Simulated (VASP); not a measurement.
LiO2, 3 atoms in the cell. Symmetry: Fm-3m, No. 225, cubic system. The conventional cell has a = 4.689 Å, b = 4.689 Å, c = 4.689 Å, α = 90.00°, β = 90.00°, γ = 90.00°. Li (site symmetry m-3m) has 8 O at 2.03 Å as nearest neighbours. Around O (site symmetry -43m) lie 4 Li at 2.03 Å. 

```yaml
Program: VASP 6.6.1
Task: single point
Functional: PBE
Potentials_or_basis: VASP PAW PBE potentials, release 64 (Li_sv, O)
Cutoff: 520 eV
k_mesh: 6 × 6 × 6
Occupations: gaussian, width 0.1 eV
Spin: no spin polarisation
Dipole_correction: no
Further_INCAR_settings: ALGO = Normal; EDIFF = 1e-06; NBANDS = 14
```

Potentials or basis: VASP PAW PBE potentials, release 64 (Li_sv, O).

The run is started by

```sh
$ cat potpaw_PBE.64/Li_sv/POTCAR potpaw_PBE.64/O/POTCAR > POTCAR
$ mpirun -np 1 vasp_std > vasp.out
```

Hardware: 1 thread of Intel(R) Xeon(R) Platinum 8375C CPU @ 2.90GHz (Ice Lake), on a shared host.

How long does it take, and how much memory?

Wall time 6.9 s on 1 thread of Intel(R) Xeon(R) Platinum 8375C CPU @ 2.90GHz (Ice Lake) (shared host), peak memory 0.14 GiB. Counts: scf iterations 11, k points 16.
